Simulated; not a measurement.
## Mo (Im-3m): elastic constants by finite strains

Computed with LDA, PAW on the program's default frozen-core files (fitted under PBE), scalar-relativistic; not a measurement.

Cell and atoms were relaxed beforehand by PAW with this functional.

Command:

```sh
dft run input.yaml --threads 1 --pin off --max-ram 2560MiB --backend cpu --events-out ev --progress --plain --runs-dir out
```

Input:

```yaml
crystal:
  lattice:
    - [-1.55582853567, 1.55582853567, 1.55582853567]
    - [1.55582853567, -1.55582853567, 1.55582853567]
    - [1.55582853567, 1.55582853567, -1.55582853567]
  atoms:
    - { symbol: Mo, position: [0.0, 0.0, 0.0] }
kpoints:
  mp_grid: { grid: [24, 24, 24] }
scf:
  occupations: { method: fermi_dirac, width: 0.08 }
hamiltonian:
  xc: lda
  pseudopotentials: { kind: paw }
elastic:
  mode: relaxed_ion
  stencil: four_point
  amplitude: 0.003
```

The program printed:

```
Warning: RAYON_NUM_THREADS=1 ignored (pool sized by the plan → 1); use --threads N
Engine: dft, aarch64-unknown-linux-gnu
Pseudopotentials: kind: paw
Pseudopotential: Mo, paw, valence charge 14, recommended cutoff 420 eV (normal), Mo.paw
Functional definition: SPW92
  exchange = slater_x
  correlation = pw_c
Crystal: 1 atoms, lattice volume = 15.064 Å³
Basis set: ecut = 420 eV, 321 PW (Γ)
Bands: 11, of which v1, the nominal top of the filled ones, is band 7 counted from 1 (6 counted from 0)
Symmetry: 48 space group operations
Space group: Im-3m (ITA 229), of the structure as read, at distance tolerance 2.5e-5 Å
k-points: 413 of 13824
Non-local potential: Mo, projectors of the file, l = 0: 3, l = 1: 2, l = 2: 2, l = 3: 1
PAW form: soft (Blöchl's): semilocal exchange-correlation on the pseudo side does not see the compensation charge
PAW frozen core: Mo, regenerated for the run's functional, and the local potential with it (the file was generated under x = pbe(κ = 0.804, μ = 0.2195149727645171), c = pbe(β = 0.06672455060314922))
PAW one-centre angular grid: Mo, 590 points (default); XC on 64 Gauss nodes
[... 123 lines left out ...]
  moduli (Voigt/Reuss/Hill, GPa): K = 292.51/292.51/292.51   G = 130.19/124.51/127.35   E = 333.63   ν = 0.310
  mechanically stable: yes (min eigenvalue of sym C = 107.02 GPa)
  strain η (Voigt 11):  stress-route row diagonal C_11 = 512.43 GPa, energy-path curvature d²(F+E_count+ΔE)/dδ²/Ω₀ = 512.39 GPa
    cells at ±δ against ±2δ: C31 182.56 and 182.61 GPa, apart by 0.01 % of the column's largest entry
         δ    σ_11 (GPa)             F (eV)   n_scf  n_hpsi   n_pw
    -6.000e-3      -3.1161       -4842.8655553       7  217812    321   relax 0 steps, max|allowed force component| 0.00e0 eV/Å
    -3.000e-3      -1.5339       -4842.8662102       3  166285    321   relax 0 steps, max|allowed force component| 0.00e0 eV/Å
     3.000e-3       1.5408       -4842.8662024       3  169273    321   relax 0 steps, max|allowed force component| 0.00e0 eV/Å
     6.000e-3       3.0336       -4842.8655565       6  190725    321   relax 0 steps, max|allowed force component| 0.00e0 eV/Å
  strain η (Voigt 23):  stress-route row diagonal C_44 = 107.02 GPa, energy-path curvature d²(F+E_count+ΔE)/dδ²/Ω₀ = 106.98 GPa
    cells at ±δ against ±2δ: C44 107.02 and 107.01 GPa, apart by 0.01 % of the column's largest entry
         δ    σ_23 (GPa)             F (eV)   n_scf  n_hpsi   n_pw
    -6.000e-3      -0.6420       -4842.8662421       7  404578    321   relax 0 steps, max|allowed force component| 0.00e0 eV/Å
    -3.000e-3      -0.3211       -4842.8663779       3  303888    321   relax 0 steps, max|allowed force component| 0.00e0 eV/Å
     3.000e-3       0.3211       -4842.8663779       3  301446    321   relax 0 steps, max|allowed force component| 0.00e0 eV/Å
     6.000e-3       0.6420       -4842.8662421       5  335921    321   relax 0 steps, max|allowed force component| 0.00e0 eV/Å
```

The run converged.

**Elastic constants**

Elastic constants of a crystal by Kohn-Sham DFT: slopes of the stress over finite engineering strains of the given cell, Voigt indices, Cartesian axes as in the input.

```
Pressure at rest         : -0.018 GPa
Least elastic eigenvalue : 107 GPa
Elastically stable       : yes
```

```
index  elastic (GPa)
   11          512.4
   12          182.6
   44            107
```

### Strained cells

Stress of each strained cell less that at rest, tension positive.

| strain component | strain | stress xx (GPa) | stress yy (GPa) | stress zz (GPa) | stress yz (GPa) | stress xz (GPa) | stress xy (GPa) | relaxation steps |
| --- | --- | --- | --- | --- | --- | --- | --- | --- |
| xx | -0.006 | -3.134 | -1.115 | -1.115 | 0 | 0 | 0 | 0 |
| xx | -0.003 | -1.552 | -0.5524 | -0.5524 | 0 | 0 | 0 | 0 |
| xx | 0.003 | 1.522 | 0.543 | 0.543 | 0 | 0 | 0 | 0 |
| xx | 0.006 | 3.015 | 1.077 | 1.077 | 0 | 0 | 0 | 0 |
| yz | -0.006 | -0.0102 | -0.0072 | -0.0072 | -0.642 | 0 | 0 | 0 |
| yz | -0.003 | -0.0025 | -0.0017 | -0.0017 | -0.321 | 0 | 0 | 0 |
| yz | 0.003 | -0.0025 | -0.0017 | -0.0017 | 0.321 | 0 | 0 | 0 |
| yz | 0.006 | -0.0102 | -0.0072 | -0.0072 | 0.642 | 0 | 0 | 0 |

### Elastic moduli

Hill averages of a grain aggregate, Debye temperature from the mean sound speed over directions.

* Bulk modulus: 292.5 GPa
* Shear modulus: 127.4 GPa
* Young modulus: 333.6 GPa
* Poisson ratio: 0.3099
* Bulk over shear modulus: 2.297
* Elastic anisotropy index: 0.2281
* Least young modulus: 286.2 GPa
* Largest young modulus: 416.5 GPa
* Longitudinal sound speed: 6611 m/s
* Transverse sound speed: 3470 m/s
* Elastic debye temperature: 466 K
* Linear compressibility (x, y, z): 1.14, 1.14, 1.14 1/TPa
* Zener ratio: 0.6488
* Cauchy pressure: 75.53 GPa

Caveats: frozen-core PAW files fitted under PBE, their cores solved anew for the functional of the run; responses of metals move with mesh and smearing.

Time and hardware: 110 s on 1 thread of Arm Neoverse V2, with other jobs on the host, peak memory 0.61 GiB.
